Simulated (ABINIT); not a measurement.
CsAu:

```
Au Cs
1.0
     4.25800    0.00000    0.00000
     0.00000    4.25800    0.00000
     0.00000    0.00000    4.25800
Au Cs
1 1
Direct
  0.00000 0.00000 0.00000
  0.50000 0.50000 0.50000
```

| Item | Value |
| --- | --- |
| Program | ABINIT 10.8.3 (patched build) |
| Task | single point |
| Functional | PBE |
| Potentials or basis | JTH PAW PBE v2.0 |
| Cutoff | 544 eV |
| k mesh | 6 × 6 × 6 |
| Occupations | fermi-dirac, width 0.05 eV |
| Spin | no spin polarisation |

On this cell: pressure 0.9 GPa; largest force zero by symmetry; band gap on the k mesh 0.95 eV, indirect (least direct gap 1.56 eV).

The same run follows on a disturbed copy (atoms moved at random, drawn with an rms of 0.05 Å):

```
Au Cs
1.0
     4.25800    0.00000    0.00000
     0.00000    4.25800    0.00000
     0.00000    0.00000    4.25800
Au Cs
1 1
Direct
  0.99058 0.99502 0.00343
  0.50169 0.50580 0.48972
```

**Question.** What does the disturbed cell give?

**Answer.** The energy moves by +1.8 meV/atom; pressure 0.9 GPa; largest force 0.085 eV/Å; band gap on the k mesh 0.97 eV, indirect (least direct gap 1.57 eV).

Forces in eV/Å, atoms in the order of the input:
```
Au   0.046  0.043 -0.057
Cs  -0.046 -0.043  0.057
```

Caveats: spin-orbit coupling is left out, which moves the levels of the heavy elements.

A k mesh can miss the band edges.

Of two timed runs behind this (PBE single point; inputs of 2 atoms), the shorter needed 21 s of wall time and the longer 1.9 min, on one thread of Arm Neoverse V2. Launch command: `abinit run.abi > log 2>&1`. The hosts were shared, so the times are rough.
